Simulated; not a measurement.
## Structures of SiS$_{2}$: which is lowest?

Plane-wave DFT with scalar-relativistic PAW potentials, cutoff 420 eV, Γ-centred meshes chosen by cell and gap, Gaussian smearing with energies taken to zero width. Every cell was relaxed (cell and atoms) in a run of its own, within the symmetry of its start. Functional: PBE+D3(BJ).

Relaxed structures (starts from databases or built by putting these elements on another compound's sites):
A. P-3m1, 3 atoms in the computed cell, a = 3.268 Å, c = 5.751 Å; sites (symmetry × multiplicity) Si -3m. × 1, S 3m. × 2; start: built
B. Ibam, 6 atoms in the computed cell, a = 5.411 Å, b = 9.563 Å, c = 5.527 Å; sites (symmetry × multiplicity) Si 222 × 4, S ..m × 8; start: database
C. P2_1/c, 12 atoms in the computed cell, a = 6.169 Å, b = 7.708 Å, c = 5.825 Å, β = 104.1°; sites (symmetry × multiplicity) Si 1 × 4, S 1 × 4 + 1 × 4; start: database

Problem. Rank them by energy. Could pressure change the order?

Solution.
| structure | group | E − E(lowest) (meV/atom) | V (Å³/atom) | gap on mesh (eV) |
| --- | --- | --- | --- | --- |
| C | P2_1/c | 0.0 | 22.39 | 2.97 |
| B | Ibam | 9.8 | 23.83 | 2.65 |
| A | P-3m1 | 27.7 | 17.73 | 1.36 |

C is lowest, 10 meV/atom under B. A is denser by 4.65 Å³/atom, so pressure favours it: ΔE/ΔV, with ΔE in eV and 1 eV/Å³ = 160.2 GPa, gives about 1.0 GPa for equal enthalpy if both cells were rigid, a rough figure since the two compress differently. Other structures may lie lower than all of these, and vibrations aren't counted.

Cost: 3 timed runs behind this (PBE+D3(BJ) cell relaxation; inputs of 3 to 12 atoms) took 9.3 to 48 s of wall time each, on 1 to 4 threads of Arm Neoverse N1 or Intel Xeon Platinum 8559C (Emerald Rapids), where recorded. Launch command of the longest: `dft run input.yaml --threads 2 --pin off --max-ram 6144MiB --backend cpu --events-out ev --progress --plain --runs-dir out`. Some hosts were shared with other jobs. The program was a development build.
